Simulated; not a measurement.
# Structure search: one ZnO2 candidate

The calculation used DFT PBE, scalar-relativistic, plane waves, PAW. Cutoff 420 eV, Gaussian smearing, Γ-centred meshes. Cell and atoms relax first on a coarse mesh and then on a finer one. In between, the cell is made exact in the group found at 0.06 Å. In metals the finer mesh still leaves noise of several meV/atom or more. The steps can't lower the symmetry of their start. Collinear spin is switched on along the way, since trial moments persisted in a coarse test.

A trial structure of ZnO2 was built thus: random cell by space group and Wyckoff sites (Cmmm, No. 65). Its size is a rough estimate.

```cif
data_structure
_symmetry_space_group_name_H-M 'P 1'
_symmetry_Int_Tables_number 1
_cell_length_a 2.8684
_cell_length_b 2.8684
_cell_length_c 5.3090
_cell_angle_alpha 90.000
_cell_angle_beta 90.000
_cell_angle_gamma 121.024
_cell_volume 37.43
loop_
_atom_site_label
_atom_site_type_symbol
_atom_site_fract_x
_atom_site_fract_y
_atom_site_fract_z
_atom_site_occupancy
Zn1 Zn 0.00000 0.00000 0.50000 1
O1 O 0.00000 0.00000 0.12014 1
O2 O 0.00000 0.00000 0.87986 1
```

Energies over the elements count from the elements' standard structures at the same level (O₂ as a molecule), with no fitted energy shifts.

**Question.** Describe the relaxed structure.

**Answer.** The symmetry goes from Cmmm (No. 65) to P6/mmm (No. 191). The volume per atom grows by 12.2 %, from 12.5 to 14.0 Å³. The shortest distance goes from 1.28 Å (O–O) to 1.24 Å (O–O). The energy falls by about 0.13 eV/atom (the start's value is from the coarse mesh). Conventional cell: a = 2.780 Å, c = 6.275 Å. Around Zn lie 2 O at 2.52 Å and 6 Zn at 2.78 Å; around O lie 1 O at 1.24 Å and 1 Zn at 2.52 Å.

Space group P6/mmm (No. 191). a = 2.780 Å, b = 2.780 Å, c = 6.275 Å, α = 90.00°, β = 90.00°, γ = 120.00°
```csv
atom,site,symmetry,x,y,z
Zn,1b,6/mmm,0.0000,0.0000,0.5000
O,2e,6mm,0.0000,0.0000,0.0992
```

**Question.** How does it come out in energy, and is it a metal?

**Answer.** The energy over the elements is +0.16 eV/atom. The gap on the 18×18×8 mesh of the 3-atom cell is 0 eV (a metal), the net moment per atom is 0.55 μB and the moment by site is O 0.5 (×2) μB.

It can't be a ground state, since the elements alone are lower.

The last run used collinear spin and Gaussian smearing of 0.10 eV. The magnetic state reached may not be the lowest. Symmetry constrained the relaxation, so the result can be a saddle point. Another cell of ZnO2 relaxed alike but without spin, in Pa-3 (a Materials Project cell), lies 0.87 eV/atom lower, so this cell isn't the stable form at this level. Site moments count only spheres around the atoms; the net moment includes the space between them.

Wall times, where recorded: PBE single point (3 atoms), 3.8 s; PBE cell relaxation (3 runs, 3 to 12 atoms), 27 to 69 s each. They ran on one thread of Intel Xeon 6975P-C (Granite Rapids). Launch command: `dft run input.yaml --threads 1 --pin off --max-ram 2560MiB --backend cpu --events-out ev --progress --plain --runs-dir out`. This isn't a like-for-like benchmark. The hosts were shared, and the program was a development build.
